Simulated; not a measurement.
# YGe: a trial structure relaxed

Where does YGe go from the start given, structure listed in a database for this formula (Cmcm, No. 63)?

Method: DFT r2SCAN, scalar-relativistic, plane waves, PAW.

## (1) The system as given

It takes space group Cmcm (No. 63, orthorhombic). The conventional cell has a = 4.283 Å, b = 10.724 Å, c = 3.955 Å, α = 90.00°, β = 90.00°, γ = 90.00°. Y (site symmetry m2m) has 7 Ge at 2.97 to 3.21 Å as nearest neighbours. Around Ge (site symmetry m2m) lie 2 Ge at 2.68 Å and 5 Y at 2.97 Å.

As a file:

```
Y Ge
1.0
     2.14128   -5.36220    0.00000
     2.14128    5.36220    0.00000
     0.00000    0.00000    3.95460
Y Ge
2 2
Cartesian
  2.1413 3.8757 0.9886
  2.1413 -3.8757 2.9659
  2.1413 0.9049 0.9886
  2.1413 -0.9049 2.9659
```

## (2) Probe: one point at the start

Input file input.yaml:

```yaml
crystal:
  lattice:
    - [2.1412800099, -5.3621999791, 0.0]
    - [2.1412800099, 5.3621999791, 0.0]
    - [0.0, 0.0, 3.95459903]
  atoms:
    - { symbol: "Y", position: [0.13860585, 0.86139415, 0.25] }
    - { symbol: "Y", position: [0.86139415, 0.13860585, 0.75] }
    - { symbol: Ge, position: [0.41561769, 0.58438231, 0.25] }
    - { symbol: Ge, position: [0.58438231, 0.41561769, 0.75] }
basis:
  ecutwfc: 500
kpoints:
  mp_grid: { grid: [4, 4, 4] }
hamiltonian:
  xc: r2scan
scf:
  occupations: { method: gaussian, width: 0.1 }
  lower_state_search: "off"
output:
  forces: true
  stress: true
  eigenvalues: true
```

Started as:

```bash
> dft run input.yaml --threads 1 --pin off --max-ram 2560MiB --backend cpu --events-out ev --progress --plain --runs-dir out
```

The log of the run (excerpt; [...] marks lines left out):

```text
Warning: RAYON_NUM_THREADS=1 ignored (pool sized by the plan → 1); use --threads N
[...]
Pseudopotentials: kind: paw
Pseudopotential: Y, paw, valence charge 11, recommended cutoff 500 eV (meta_gga), Y.paw
Pseudopotential: Ge, paw, valence charge 14, recommended cutoff 500 eV (meta_gga), Ge.paw
Functional definition: r2SCAN
[...]
Crystal: 4 atoms, lattice volume = 90.813 Å³
Basis set: ecut = 500 eV, 2303 PW (Γ), exchange–correlation on 180×180×120 points (64 copies of the dense FFT grid, shifted against one another)
Bands: 30, of which v1, the nominal top of the filled ones, is band 25 counted from 1 (24 counted from 0)
Symmetry: 8 space group operations
Space group: Cmcm (ITA 63), of the structure as read, at distance tolerance 4.5e-5 Å
k-points: 21 of 64
[...]
SCF iter   1: F=-16329.197358 eV  HF=-16329.174823 eV  |F-HF|=2.25e-2  |Δ(HF+E_count)|=         —  Δρ=7.29e-3  dr2=8.02e-2  dr2_τ=1.24e-2  ethr=1.77e-3  ⟨swp⟩=5.7  Hψ=2429  notcnv=0
[...]
SCF iter   7: F=-16329.249410 eV  HF=-16329.249410 eV  |F-HF|=1.32e-8  |Δ(HF+E_count)|=   3.88e-7  Δρ=4.51e-6  dr2=1.65e-8  dr2_τ=7.35e-10  ethr=2.00e-10  ⟨swp⟩=8.0  Hψ=2549  notcnv=0
[...]
SCF converged after 7 iterations
Free energy (F): -16329.249410 eV
[...]
E sigma→0 (E₀):  -16329.247084 eV
Entropy (-TS):   -0.004651 eV (-1.163 meV/atom)
Fermi energy:    11.547868 eV
[...]
--- Forces (eV/Å), atoms counted from 1 ---
  atom   1  Y     -0.00000000     0.03957785    -0.00000000
  atom   2  Y      0.00000000    -0.03957785     0.00000000
  atom   3  Ge    -0.00000000     0.03743024    -0.00000000
  atom   4  Ge     0.00000000    -0.03743024     0.00000000
[...]
--- Stress (GPa, compression-positive) ---
        0.358147      -0.000000      -0.000000
       -0.000000       0.083708       0.000000
       -0.000000       0.000000      -0.088399
  P = ⅓ Tr σ = 0.1178 GPa (1.178 kbar)
--- Band table (eV; the first three rows and the last of 21) ---
[...]
```

Wall time 11 s (1 thread of Arm Neoverse V2, shared host); peak memory 0.64 GiB.

From the probe: pressure 0.1 GPa, largest force 0.04 eV/Å, gap on this mesh none (metal). By this gap the next run takes a mesh of 12×12×12.

## (3) Full relaxation

Edit input.yaml of step 2 so:

```diff
@@ -13,3 +13,3 @@
 kpoints:
-  mp_grid: { grid: [4, 4, 4] }
+  mp_grid: { grid: [12, 12, 12] }
 hamiltonian:
@@ -18,3 +18,2 @@
   occupations: { method: gaussian, width: 0.1 }
-  lower_state_search: "off"
 output:
@@ -23 +22,6 @@
   eigenvalues: true
+relax:
+  adjacent_minimum: "off"
+  f_tol: 0.01
+  max_steps: 80
+  cell: { stress_tol: 0.05 }
```

Started as:

```bash
> dft run input.yaml --threads 1 --pin off --max-ram 2560MiB --backend cpu --events-out ev --progress --plain --runs-dir out
```

The log of the run (excerpt; [...] marks lines left out):

```text
Warning: RAYON_NUM_THREADS=1 ignored (pool sized by the plan → 1); use --threads N
[...]
[... 4 set-up lines as earlier in the session ...]
[...]
Crystal: 4 atoms, lattice volume = 90.813 Å³
Basis set: ecut = 500 eV, 2303 PW (Γ), exchange–correlation on 180×180×120 points (64 copies of the dense FFT grid, shifted against one another)
Bands: 30, of which v1, the nominal top of the filled ones, is band 25 counted from 1 (24 counted from 0)
[... 2 set-up lines as earlier in the session ...]
k-points: 301 of 1728
[...]
--- Stress (GPa, compression-positive) ---
       -0.001415      -0.000000      -0.000000
       -0.000000      -0.002357       0.000000
       -0.000000       0.000000       0.015102
  P = ⅓ Tr σ = 0.0038 GPa (0.038 kbar)
--- Band table (eV; the first three rows and the last of 301) ---
[...]
--- Relaxed structure (3 steps of the walk, 2 accepted, 1 SCFs on fresh bases) ---
  F+E_penalty+E_count = -16329.21822539 eV   max|allowed force component| = 1.802e-3 eV/Å   (the final SCF, on the basis selected at the relaxed cell)
  cell:  # Å, volume = 90.9200 Å³
    - [2.144539283701728, -5.363824709733916, -1.0382520186398669e-19]
    - [2.144539283701728, 5.363824709733916, -1.0382520186399221e-19]
    - [-1.9174841248345736e-19, -2.0333300563859647e-33, 3.9520339089595273]
  atoms:
    - { symbol: Y, position: [0.13833445303199965, 0.8616655469680002, 0.25] }
    - { symbol: Y, position: [0.8616655469680002, 0.13833445303199965, 0.75] }
    - { symbol: Ge, position: [0.4152488511534992, 0.5847511488465007, 0.25] }
    - { symbol: Ge, position: [0.5847511488465007, 0.4152488511534992, 0.75] }
```

It took 6.7 min on 1 thread of Arm Neoverse V2, shared host; peak memory 1.2 GiB.

Relaxation path:

| step | energy from step 1 (eV/cell) | largest force component (eV/Å) | pressure (GPa) | volume (Å³) |
| --- | --- | --- | --- | --- |
| 1 | 0.0000 | 0.0307 | 0.09 | 90.81 |
| 2 | 0.0002 | 0.0416 | -0.04 | 90.98 |
| 3 | -0.0002 | 0.0018 | 0.00 | 90.92 |
| 4 | -0.0003 | 0.0018 | 0.00 | 90.92 |

Step 1 is the start. Step 4 repeats the geometry before it on a plane-wave basis chosen anew for that cell, so its energy need not be comparable with the rows above. Step 2 was tried and not accepted.

Lengths and angles in the start's conventional setting:

|  | before | after | change |
| --- | --- | --- | --- |
| a (Å) | 4.283 | 4.289 | +0.2 % |
| b (Å) | 10.724 | 10.728 | 0.0 % |
| c (Å) | 3.955 | 3.952 | -0.1 % |
| volume (Å³/atom) | 22.70 | 22.73 | +0.1 % |
| shortest distance (Å) | 2.681 | 2.685 | +0.2 % |
| space group (0.01 Å) | Cmcm | Cmcm | same |

Forces and stress were held to the start's 8 operations: a distortion of lower symmetry was not tested.

## (4) Changing settings: xc rpbe

Input file input.yaml:

```yaml
crystal:
  lattice:
    - [2.1445392837, -5.3638247097, 0.0]
    - [2.1445392837, 5.3638247097, 0.0]
    - [0.0, 0.0, 3.952033909]
  atoms:
    - { symbol: "Y", position: [0.138334453, 0.861665547, 0.25] }
    - { symbol: "Y", position: [0.861665547, 0.138334453, 0.75] }
    - { symbol: Ge, position: [0.4152488512, 0.5847511488, 0.25] }
    - { symbol: Ge, position: [0.5847511488, 0.4152488512, 0.75] }
basis:
  ecutwfc: 500
kpoints:
  mp_grid: { grid: [12, 12, 12] }
hamiltonian:
  xc: rpbe
scf:
  occupations: { method: gaussian, width: 0.1 }
output:
  forces: true
  eigenvalues: true
  stress: true
```

Started as:

```bash
> dft run input.yaml --threads 1 --pin off --max-ram 2560MiB --backend cpu --events-out ev --progress --plain --runs-dir out
```

The log of the run (excerpt; [...] marks lines left out):

```text
Warning: RAYON_NUM_THREADS=1 ignored (pool sized by the plan → 1); use --threads N
[...]
[... 1 set-up line as earlier in the session ...]
Pseudopotential: Y, paw, valence charge 11, recommended cutoff 420 eV (normal), Y.paw
Pseudopotential: Ge, paw, valence charge 14, recommended cutoff 420 eV (normal), Ge.paw
Functional definition: RPBE
[...]
Crystal: 4 atoms, lattice volume = 90.920 Å³
Basis set: ecut = 500 eV, 2311 PW (Γ), exchange–correlation on 90×90×60 points (8 copies of the dense FFT grid, shifted against one another)
Bands: 30, of which v1, the nominal top of the filled ones, is band 25 counted from 1 (24 counted from 0)
[... 2 set-up lines as earlier in the session ...]
k-points: 301 of 1728
[...]
SCF iter   1: F=—  HF=-16315.802986 eV  |F-HF|=—  |Δ(HF+E_count)|=         —  Δρ=3.12e-3  dr2=5.56e-3  ethr=1.77e-3  ⟨swp⟩=6.0  Hψ=35043  notcnv=0
[...]
SCF iter   7: F=-16315.801869 eV  HF=-16315.801869 eV  |F-HF|=1.73e-10  |Δ(HF+E_count)|=   3.10e-8  Δρ=3.24e-6  dr2=9.49e-9  ethr=2.00e-10  ⟨swp⟩=5.8  Hψ=32518  notcnv=0
[...]
SCF converged after 7 iterations
Free energy (F): -16315.801869 eV
[...]
E sigma→0 (E₀):  -16315.797271 eV
Entropy (-TS):   -0.009195 eV (-2.299 meV/atom)
Fermi energy:    11.578756 eV
[...]
--- Forces (eV/Å), atoms counted from 1 ---
  atom   1  Y      0.00000000    -0.03150606     0.00000000
  atom   2  Y      0.00000000     0.03150606     0.00000000
  atom   3  Ge     0.00000000     0.03661916     0.00000000
  atom   4  Ge     0.00000000    -0.03661916     0.00000000
[...]
--- Stress (GPa, compression-positive) ---
        2.677636       0.000000       0.000000
        0.000000       2.643977       0.000000
        0.000000       0.000000       2.655710
  P = ⅓ Tr σ = 2.6591 GPa (26.591 kbar)
--- Band table (eV; the first three rows and the last of 301) ---
[...]
```

Wall time 50 s (1 thread of Arm Neoverse V2, shared host); peak memory 0.91 GiB.

| run | ending | energy change | pressure (GPa) | gap (eV) | force (eV/Å) | cycles | time |
| --- | --- | --- | --- | --- | --- | --- | --- |
| step 3 | converged | - | 0.0 | 0.00 | 0.00 | - | 6.7 min |
| variant | converged | not comparable | 2.7 | 0.00 | 0.04 | 7 | 50 s |

Total energies don't compare across a change of functional; the pressure goes from 0.0 to 2.7 GPa and the largest force goes from 0.00 to 0.04 eV/Å. At this fixed cell a higher pressure means that this functional prefers a larger volume than the reference.

## (5) Results

```
           quantity                                                                       value
cell (conventional)  a = 4.289 Å, b = 10.728 Å, c = 3.952 Å, α = 90.00°, β = 90.00°, γ = 90.00°
        space group                                                               Cmcm (No. 63)
             volume                                                               22.73 Å³/atom
    gap on the mesh                                                                none (metal)
```

The space group stayed Cmcm, and from the first guess the volume went from 22.70 to 22.73 Å³/atom.
